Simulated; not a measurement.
Runs of the program on RbCl. Symmetry: Pm-3m, No. 221, cubic system. The conventional cell has a = 3.936 Å, b = 3.936 Å, c = 3.936 Å, α = 90.00°, β = 90.00°, γ = 90.00°. Rb (site symmetry m-3m) is surrounded by 8 Cl at 3.41 Å. Cl (site symmetry m-3m) is surrounded by 8 Rb at 3.41 Å. Measurements of this composition are mostly on another form, of space group No. 225.

```tsv
task	level	potentials or basis	cell	k mesh	cutoff (eV)	smearing	other keys	gap on the mesh (eV)	pressure (GPa)
electron localisation function	r2SCAN0	JTH PAW	as given	4 × 4 × 4	930	cold 0.15 eV	-	7.46	-0.1
Born charges and dielectric tensor	HSE03	PseudoDojo standard (PBE files)	volume scaled by 1.25	4 × 4 × 4	789	fixed	-	(a)	-
projected density of states	r2SCAN+rVV10	built-in PAW	as given	7 × 7 × 7	500	fixed	-	5.68	-0.8
relaxation of the atoms	PBEsol	built-in PAW	atoms relaxed from: atoms moved at random, drawn with an rms of 0.15 Å	5 × 5 × 5	420	methfessel-paxton 0.15 eV	scf.occupations.method = methfessel_paxton; …	4.81	-0.7
relaxation of cell and atoms	RPBE	PseudoDojo stringent (PBE files)	relaxed from: cell strained at random at fixed volume	5 × 5 × 5	789	cold 0.05 eV	-	4.69	0.0
single point	PBE	built-in PAW	atoms moved at random, drawn with an rms of 0.05 Å	7 × 7 × 7	420	fermi-dirac 0.05 eV	-	4.99	1.0
single point	PBE	built-in PAW	as given	7 × 7 × 7	420	fermi-dirac 0.05 eV	-	4.99	(b)
```

Alike in all rows: no spin polarisation.

Question: Estimate the missing entries.

Answer: (a) 5.19; (b) 0.9.

Caveats: odd divisions of the mesh miss points on the zone boundary, where band edges often lie, so the gap on the mesh can be too wide (some runs); the thresholds are loose for stress (some runs); the potentials were made for another functional, which shifts forces and pressure (some runs); the PAW data sets come from PBE, with cores solved anew for the run's functional, which leaves a small shift of forces and pressure (some runs); the plane-wave basis is chosen anew once the cell has moved, so the energies of steps on either side of that aren't comparable (some runs).

A k mesh can miss the band edges, and the runs leave out spin-orbit coupling on Rb.

Run times: 7 timed runs behind this (inputs of 2 atoms) took 1.9 s to 7.8 min of wall time each (median 20 s), on one thread of Arm Neoverse V1 or Intel Xeon at 2.3 GHz. For example: PBE single point (2 runs), 1.9 to 20 s each; PBEsol relaxation, 15 s; RPBE cell relaxation, 30 s. Launch command of the longest: `dft run input.yaml --threads 1 --pin off --max-ram 2560MiB --backend cpu --events-out ev --progress --plain --runs-dir out`. The times give a sense of scale, and aren't a controlled comparison. The hosts were shared with other jobs. The program was a development build.
